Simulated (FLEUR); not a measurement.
# BiTeBr (P3m1) in FLEUR: further runs

One crystal, BiTeBr, is run at these levels: PBEsol, r2SCAN; tasks: equation of state, band structure.

Program: FLEUR MaX-R8.1 (later development tree). These are calculated values, not measurements. Logs are shortened: lines on timing, memory, paths and dates and some standing lists are left out, and cuts for length are marked.

**What was measured.**

“Strongly spin-orbit coupled two-dimensional electron gas emerging near the surface of polar semiconductors”, 2012, arxiv:1212.1552 quotes, for a bulk crystal of BiTeBr: band gap 0.6 eV (optical).

The results are compared with them further down.

## (1) The structure

It takes space group P3m1 (No. 156, trigonal). Conventional cell: a = 4.310 Å, b = 4.310 Å, c = 6.808 Å, α = 90.00°, β = 90.00°, γ = 120.00°. Bi (site symmetry 3m) has 3 Te at 3.03 Å and 3 Br at 3.11 Å as nearest neighbours. Around Te (site symmetry 3m) lie 3 Bi at 3.03 Å. Br (site symmetry 3m) is surrounded by 3 Bi at 3.11 Å.

The cell is a database's computed one.

## (2) Equation of state, PBEsol, 34.31 Å³/atom (volume scaled by 0.94)

File inp.xml:

```xml
<?xml version="1.0" encoding="UTF-8" standalone="no"?>
<fleurInput fleurInputVersion="0.39">
   <comment>
      BiTeBr                                                                                              
   </comment>
   <calculationSetup>
      <cutoffs Kmax="4.1" Gmax="12.7" GmaxXC="12.7" numbands="0"/>
      <scfLoop itmax="60" minDistance="0.00001" maxIterBroyd="15" imix="Anderson" alpha="0.05" precondParam="0.0" spinf="2.0" sdNocoIR="T"/>
      <coreElectrons ctail="T" frcor="F" kcrel="0" coretail_lmax="0"/>
      <xcFunctional name="PBEs" relativisticCorrections="F"/>
      <magnetism jspins="1"/>
      <soc l_soc="F" theta="0.0" phi="0.0" spav="F"/>
      <expertModes spex="0" secvar="F"/>
      <geometryOptimization l_f="F" forcealpha="1.0" forcemix="BFGS" epsdisp="0.0005" epsforce="0.0002"/>
      <ldaU l_linMix="F" mixParam="0.05" spinf="1.0"/>
   </calculationSetup>
   <cell>
      <bzIntegration valenceElectrons="60.0" mode="hist" fermiSmearingEnergy="0.00183747">
         <kPointListSelection listName="default-1"/>
         <!-- k-points included here -->
         <xi:include xmlns:xi="http://www.w3.org/2001/XInclude" href="kpts.xml"> </xi:include>
      </bzIntegration>
      <!-- symmetry operations included here -->
      <xi:include xmlns:xi="http://www.w3.org/2001/XInclude" href="sym.xml"> </xi:include>
      <bulkLattice scale="0.9795861087">
         <bravaisMatrix>
            <row-1>    8.1440112343220274     0.0000000000000000     0.0000000000000000</row-1>
            <row-2>   -4.0720056171610137     7.0529206176137400     0.0000000000000000</row-2>
            <row-3>    0.0000000000000000     0.0000000000000000    12.8648269041862626</row-3>
         </bravaisMatrix>
      </bulkLattice>
   </cell>
   <atomSpecies>
      <species name="Bismuth (Bi)" element="Bi" atomicNumber="83">
         <mtSphere radius="2.66" gridPoints="879" logIncrement="0.015"/>
[... 34 lines left out ...]
         <electronConfig flipSpins="F">
            <coreConfig>(1s1/2) (2s1/2) (2p1/2) (2p3/2) (3s1/2) (3p1/2) (3p3/2)</coreConfig>
            <valenceConfig>(3d3/2) (3d5/2) (4s1/2) (4p1/2) (4p3/2)</valenceConfig>
            <stateOccupation state="(4p1/2)" spinUp="0.833333" spinDown="0.833333"/>
            <stateOccupation state="(4p3/2)" spinUp="1.666667" spinDown="1.666667"/>
         </electronConfig>
         <energyParameters s="4" p="4" d="4" f="4"/>
         <lo type="SCLO" l="2" n="3" eDeriv="0"/>
         <lo type="SCLO" l="2" n="3" eDeriv="1"/>
         <lo type="SCLO" l="0" n="4" eDeriv="2"/>
         <lo type="SCLO" l="1" n="4" eDeriv="2"/>
         <lo type="SCLO" l="3" n="4" eDeriv="2"/>
      </species>
   </atomSpecies>
   <atomGroups>
      <atomGroup species="Bismuth (Bi)">
         <relPos label="                   1">.0000000000 .0000000000 .0061479500</relPos>
         <force calculate="T" relaxXYZ="TTT"/>
      </atomGroup>
      <atomGroup species="Tellurium (Te)">
         <relPos label="                   2">1.000/3.000 -1.000/3.000 .2609319900</relPos>
         <force calculate="T" relaxXYZ="TTT"/>
      </atomGroup>
      <atomGroup species="Bromine (Br)">
         <relPos label="                   3">-1.000/3.000 1.000/3.000 -.2670799400</relPos>
         <force calculate="T" relaxXYZ="TTT"/>
      </atomGroup>
   </atomGroups>
   <output dos="F" band="F" slice="F">
      <checks vchk="F" cdinf="F"/>
      <bandDOS minEnergy="-.5*Htr" maxEnergy="0.5*Htr" sigma="0.015" storeEVData="T"/>
      <vacuumDOS vacdos="F" integ="F" star="F" nstars="0" locx1="0.0" locy1="0.0" locx2="0.0" locy2="0.0" nstm="0" tworkf="0.0"/>
      <unfoldingBand unfoldBand="F" supercellX="1" supercellY="1" supercellZ="1"/>
      <plotting iplot="0" polar="F">
         <plot TwoD="T" vec1="  1.0  0.0  0.0" vec2="  0.0  1.0  0.0" vec3="  0.0  0.0  1.0" zero="  0.0  0.0  0.0" file="plot"/>
      </plotting>
      <chargeDensitySlicing numkpt="0" minEigenval="0.0" maxEigenval="0.0" nnne="0" pallst="F"/>
      <specialOutput eonly="F"/>
      <moessbauerParams electricFieldGradient="T" isomerShift="T" coreHyperfine="T" valenceHyperfine="T"/>
      <magneticCircularDichroism mcd="F" energyLo="-10.0" energyUp="0.0"/>
   </output>
  <!-- We include the file relax.xml here to enable relaxations (see documentation) -->
  <xi:include xmlns:xi="http://www.w3.org/2001/XInclude" href="relax.xml"> <xi:fallback/> </xi:include>
</fleurInput>
```

Potentials or basis: all-electron, FLAPW.

The run is started by

```
$ inpgen -f crystal.txt -profile fastHighL
$ # inp.xml edited to the form shown
$ mpirun -n 4 fleur_MPI -pe_per_kpt 1
```

Output:

```text
Welcome to FLEUR        (www.flapw.de)
      MaX-Release 8.1          (www.max-centre.eu)

 ========== k-point set info ==========
 Selected k-point list: default-1
 k-point list type: mesh
 7 x 7 x 4
 Number of k points: 28

 ------------Calculation Setup---------------------------
 Number of MPI-tasks      :            4
 Number of PE/node        :            4
 Number of OMP-threads    :            1
 Using exactly            1  PE per kpt
 k-points in parallel     :            4
 pe's per k-point         :            1
 No of k-point loops      :            7
 Using exactly            1  PE per kpt
 Eigenvalue solver        :       lapack
 Number of basis functions:          947
 Approximate size of matrices (H+S) per k-point:         0.027 GB
 --------------------------------------------------------
 Using exactly            1  PE per kpt
 Using exactly            1  PE per kpt
 Iteration:     1   Distance:       7.96781525 me/bohr^3
 Iteration:     2   Distance:       7.42968118 me/bohr^3
 Iteration:     3   Distance:       3.43913038 me/bohr^3
 Iteration:     4   Distance:       1.46880508 me/bohr^3
 Iteration:     5   Distance:       0.99720439 me/bohr^3
 Iteration:     6   Distance:       0.41095202 me/bohr^3
 Iteration:     7   Distance:       0.23575002 me/bohr^3
 Iteration:     8   Distance:       0.14070182 me/bohr^3
 Iteration:     9   Distance:       0.03686214 me/bohr^3
 Iteration:    10   Distance:       0.01763640 me/bohr^3
 Iteration:    11   Distance:       0.00520424 me/bohr^3
 Iteration:    12   Distance:       0.00079165 me/bohr^3
 Iteration:    13   Distance:       0.00069063 me/bohr^3
 Iteration:    14   Distance:       0.00023200 me/bohr^3
 Iteration:    15   Distance:       0.00004590 me/bohr^3
 Iteration:    16   Distance:       0.00004169 me/bohr^3
 Iteration:    17   Distance:       0.00002532 me/bohr^3
 Iteration:    18   Distance:       0.00000856 me/bohr^3

 ********************************************************************
 Run finished successfully
 Stop message:
   all done
 ********************************************************************
```

It took 57 s on 4 MPI ranks of AMD EPYC 9R45 (Zen 5), shared host.

What came out:

* Free energy: -842854.7017 eV
* Band gap on the k mesh: 1.22 eV, direct
* Valence electrons inside the program's atomic spheres: Bi 18.75; Te 19.47; Br 15.97 (radii Bi 2.66, Te 2.44, Br 2.61 bohr)

Caveat: spin-orbit coupling is left out, which as a rule narrows the gap of such compounds by several tenths of an eV; an odd mesh through Γ misses points on the zone boundary, where band edges often lie; this functional lacks dispersion, which binds the layers, so the pressure and a relaxed spacing across them are unreliable.

## (3) Equation of state, PBEsol, 35.04 Å³/atom (volume scaled by 0.96)

Changes to inp.xml since step 2:

```diff
@@ -24,3 +24,3 @@
       <xi:include xmlns:xi="http://www.w3.org/2001/XInclude" href="sym.xml"> </xi:include>
-      <bulkLattice scale="0.9795861087">
+      <bulkLattice scale="0.9864848297">
          <bravaisMatrix>
```

Potentials or basis: all-electron, FLAPW.

The run is started by

```
$ inpgen -f crystal.txt -profile fastHighL
$ # inp.xml edited to the form shown
$ mpirun -n 4 fleur_MPI -pe_per_kpt 1
```

Run time: 59 s. Hardware: 4 MPI ranks of AMD EPYC 9R45 (Zen 5), shared host.

The run converged. Its results:

```
Free energy                                           : -842854.7174 eV
Band gap on the k mesh                                : 1.22 eV, direct
Valence electrons inside the program's atomic spheres : Bi 18.73; Te 19.46; Br 15.96 (radii Bi 2.66, Te 2.44, Br 2.61 bohr)
```

Caveat: spin-orbit coupling is left out, which as a rule narrows the gap of such compounds by several tenths of an eV; an odd mesh through Γ misses points on the zone boundary, where band edges often lie; this functional lacks dispersion, which binds the layers, so the pressure and a relaxed spacing across them are unreliable.

## (4) Equation of state, PBEsol, 35.77 Å³/atom (volume scaled by 0.98)

Changes to inp.xml since step 3:

```diff
@@ -24,3 +24,3 @@
       <xi:include xmlns:xi="http://www.w3.org/2001/XInclude" href="sym.xml"> </xi:include>
-      <bulkLattice scale="0.9864848297">
+      <bulkLattice scale="0.9932883884">
          <bravaisMatrix>
```

The run is started by

```
$ inpgen -f crystal.txt -profile fastHighL
$ # inp.xml edited to the form shown
$ mpirun -n 4 fleur_MPI -pe_per_kpt 1
```

Wall time 67 s (4 MPI ranks of AMD EPYC 9R45 (Zen 5), shared host).

It converged, with:

| Quantity | Value |
| --- | --- |
| Free energy | -842854.7200 eV |
| Band gap on the k mesh | 1.22 eV, direct |
| Valence electrons inside the program's atomic spheres | Bi 18.71; Te 19.45; Br 15.95 (radii Bi 2.66, Te 2.44, Br 2.61 bohr) |

Caveat: spin-orbit coupling is left out, which as a rule narrows the gap of such compounds by several tenths of an eV; an odd mesh through Γ misses points on the zone boundary, where band edges often lie; this functional lacks dispersion, which binds the layers, so the pressure and a relaxed spacing across them are unreliable.

## (5) Equation of state, PBEsol, 36.50 Å³/atom

Changes to inp.xml since step 4:

```diff
@@ -24,3 +24,3 @@
       <xi:include xmlns:xi="http://www.w3.org/2001/XInclude" href="sym.xml"> </xi:include>
-      <bulkLattice scale="0.9932883884">
+      <bulkLattice scale="1.0000000000">
          <bravaisMatrix>
```

The run is started by

```
$ inpgen -f crystal.txt -profile fastHighL
$ # inp.xml edited to the form shown
$ mpirun -n 4 fleur_MPI -pe_per_kpt 1
```

Run time: 74 s. Hardware: 4 MPI ranks of AMD EPYC 9R45 (Zen 5), shared host.

The run converged. Its results:

```
Free energy                                           : -842854.7110 eV
Band gap on the k mesh                                : 1.22 eV, direct
Valence electrons inside the program's atomic spheres : Bi 18.69; Te 19.44; Br 15.94 (radii Bi 2.66, Te 2.44, Br 2.61 bohr)
```

Caveat: spin-orbit coupling is left out, which as a rule narrows the gap of such compounds by several tenths of an eV; an odd mesh through Γ misses points on the zone boundary, where band edges often lie; this functional lacks dispersion, which binds the layers, so the pressure and a relaxed spacing across them are unreliable.

## (6) Equation of state, PBEsol, 37.23 Å³/atom (volume scaled by 1.02)

Changes to inp.xml since step 5:

```diff
@@ -24,3 +24,3 @@
       <xi:include xmlns:xi="http://www.w3.org/2001/XInclude" href="sym.xml"> </xi:include>
-      <bulkLattice scale="1.0000000000">
+      <bulkLattice scale="1.0066227096">
          <bravaisMatrix>
```

Potentials or basis: all-electron, FLAPW.

The run is started by

```
$ inpgen -f crystal.txt -profile fastHighL
$ # inp.xml edited to the form shown
$ mpirun -n 4 fleur_MPI -pe_per_kpt 1
```

Run time: 72 s. Hardware: 4 MPI ranks of AMD EPYC 9R45 (Zen 5), shared host.

The run converged. Its results:

| Property | Result |
| --- | --- |
| Free energy | -842854.6917 eV |
| Band gap on the k mesh | 1.22 eV, direct |
| Valence electrons inside the program's atomic spheres | Bi 18.68; Te 19.43; Br 15.94 (radii Bi 2.66, Te 2.44, Br 2.61 bohr) |

Caveat: spin-orbit coupling is left out, which as a rule narrows the gap of such compounds by several tenths of an eV; an odd mesh through Γ misses points on the zone boundary, where band edges often lie; this functional lacks dispersion, which binds the layers, so the pressure and a relaxed spacing across them are unreliable.

## (7) Equation of state, PBEsol, 37.96 Å³/atom (volume scaled by 1.04)

Changes to inp.xml since step 6:

```diff
@@ -24,3 +24,3 @@
       <xi:include xmlns:xi="http://www.w3.org/2001/XInclude" href="sym.xml"> </xi:include>
-      <bulkLattice scale="1.0066227096">
+      <bulkLattice scale="1.0131594038">
          <bravaisMatrix>
```

The run is started by

```
$ inpgen -f crystal.txt -profile fastHighL
$ # inp.xml edited to the form shown
$ mpirun -n 4 fleur_MPI -pe_per_kpt 1
```

Wall time 80 s (4 MPI ranks of AMD EPYC 9R45 (Zen 5), shared host).

The run converged. Its results:

- Free energy: -842854.6631 eV
- Band gap on the k mesh: 1.21 eV, direct
- Valence electrons inside the program's atomic spheres: Bi 18.66; Te 19.42; Br 15.93 (radii Bi 2.66, Te 2.44, Br 2.61 bohr)

Caveat: spin-orbit coupling is left out, which as a rule narrows the gap of such compounds by several tenths of an eV; an odd mesh through Γ misses points on the zone boundary, where band edges often lie; this functional lacks dispersion, which binds the layers, so the pressure and a relaxed spacing across them are unreliable.

## (8) Equation of state, PBEsol, 38.69 Å³/atom (volume scaled by 1.06)

Changes to inp.xml since step 7:

```diff
@@ -24,3 +24,3 @@
       <xi:include xmlns:xi="http://www.w3.org/2001/XInclude" href="sym.xml"> </xi:include>
-      <bulkLattice scale="1.0131594038">
+      <bulkLattice scale="1.0196128224">
          <bravaisMatrix>
```

The run is started by

```
$ inpgen -f crystal.txt -profile fastHighL
$ # inp.xml edited to the form shown
$ mpirun -n 4 fleur_MPI -pe_per_kpt 1
```

Wall time 78 s (4 MPI ranks of AMD EPYC 9R45 (Zen 5), shared host).

The run converged. Its results:

```
Free energy                                           : -842854.6262 eV
Band gap on the k mesh                                : 1.21 eV, direct
Valence electrons inside the program's atomic spheres : Bi 18.65; Te 19.41; Br 15.92 (radii Bi 2.66, Te 2.44, Br 2.61 bohr)
```

Caveat: spin-orbit coupling is left out, which as a rule narrows the gap of such compounds by several tenths of an eV; an odd mesh through Γ misses points on the zone boundary, where band edges often lie; this functional lacks dispersion, which binds the layers, so the pressure and a relaxed spacing across them are unreliable.

## (9) Equation of state, PBEsol

Potentials or basis: all-electron, FLAPW.

No new run: the results of the series are fitted here.

What came out:

| Item | Value |
| --- | --- |
| Equilibrium volume | 35.56 Å³/atom |
| Bulk modulus at fixed shape and positions | 43 GPa |
| Pressure derivative of the bulk modulus | 4.6 |

Energy against volume, from the lowest point:
```
volume (Å³/atom)  energy (meV/atom)
          34.310               6.13
          35.040               0.87
          35.770               0.00
          36.500               3.00
          37.230               9.46
          37.960              18.99
          38.690              31.29
```

Caveat: the cell was scaled at fixed shape and fractional positions, which overstates the stiffness of a crystal with free parameters, most of all of layers and chains; spin-orbit coupling is left out, which moves the levels of the heavy elements; this functional lacks dispersion, which binds the layers, so the pressure and a relaxed spacing across them are unreliable.

(Continued in part 2 of 2.)
